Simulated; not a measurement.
## MgO: moving O off its site

MgO, Fm-3m, a = 4.254 Å. The program: PBE, PAW, 420 eV, Γ-centred 6×6×6 mesh on 8 atoms, Gaussian smearing 0.05 eV; no spin polarisation.

```xyz
8
Lattice="4.2538 0.0000 0.0000 0.0000 -4.2538 0.0000 0.0000 0.0000 -4.2538" Properties=species:S:1:pos:R:3 pbc="T T T"
Mg    0.0000    0.0000    0.0000
Mg    2.1269   -2.1269    0.0000
Mg    2.1269    0.0000   -2.1269
Mg    0.0000   -2.1269   -2.1269
O     2.1269    0.0000    0.0000
O     0.0000   -2.1269    0.0000
O     0.0000    0.0000   -2.1269
O     2.1269   -2.1269   -2.1269
```

Atom 5 (O) moves by x along the unit vector (-1.000, 0.000, 0.000), with its periodic images; all else is held. y is the free energy of the cell over the start, F the force along the path summed over the moved atoms. Symmetry makes y even in x.

```tsv
x (Å)	y (meV)	F (eV/Å)
-0.200	?	?
-0.100	50.7	1.03
0.000	0.0	0.00
0.025	3.1	-0.25
0.050	12.5	-0.50
0.075	28.3	-0.76
0.125	80.0	-1.31
0.150	116.6	-1.61
0.175	160.9	-1.93
```

Question: Fit y = c2 x² + c4 x⁴ to the energies of the other rows, give the force constant, and predict energy and force of the missing row.

Answer: Least squares on the rows shown. y = 4981.0 x² + 8916.1 x⁴. The force constant is 2 c2 = 9.96 eV/Å² (for all images moving together, not for a lone atom). The force −dy/dx at the missing row is 2.28 eV/Å (computed 2.28). At x = -0.200 the fit asked for gives 213.5 meV. The run gave 213.4 meV, so the fit is 0.1 meV too high, a small miss on the scale of the series.

Cost: 9 runs of about 2.4 core-minutes in all, on Arm Neoverse N1 (shared hosts).